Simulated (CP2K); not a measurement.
Crystal: LiBr.

```xyz
2
Lattice="3.8900 0.0000 0.0000 1.9450 3.3688 0.0000 1.9450 1.1229 3.1762" Properties=species:S:1:pos:R:3 pbc="T T T"
Br    3.8900    2.2459    1.5881
Li    0.0000    0.0000    0.0000
```

Base run:

```yaml
Program: CP2K 2026.2
Functional: RPBE
Potentials_or_basis: POTENTIAL_UZH Br GTH-PBE-q7, Li GTH-PBE-q3; TZVP-MOLOPT-PBE-GTH basis
Density_cutoff: 6123 eV
k_mesh: 8 × 8 × 8
Occupations: gaussian, width 0.02 eV
Spin: no spin polarisation
```

Its results: band gap on the k mesh 5.09 eV, direct; pressure 1.8 GPa.

Question: The run is repeated on the same cell with these changes: functional from RPBE to PBEsol; occupations from gaussian, width 0.02 eV to gaussian, width 0.1 eV. What comes out?

Answer: Band gap on the k mesh 4.65 eV, direct; pressure -0.9 GPa.

Caveats: the potentials were made for another functional, which shifts forces and pressure; the basis of atomic orbitals isn't converged, which shifts pressures, moduli and gaps.

Wall-clock times with 2 atoms in the input: RPBE single point, 15 s; PBEsol single point, 21 s. They ran on one thread of Intel Xeon Platinum 8488C (Sapphire Rapids). This isn't a like-for-like benchmark. The hosts were shared, so the times are rough.
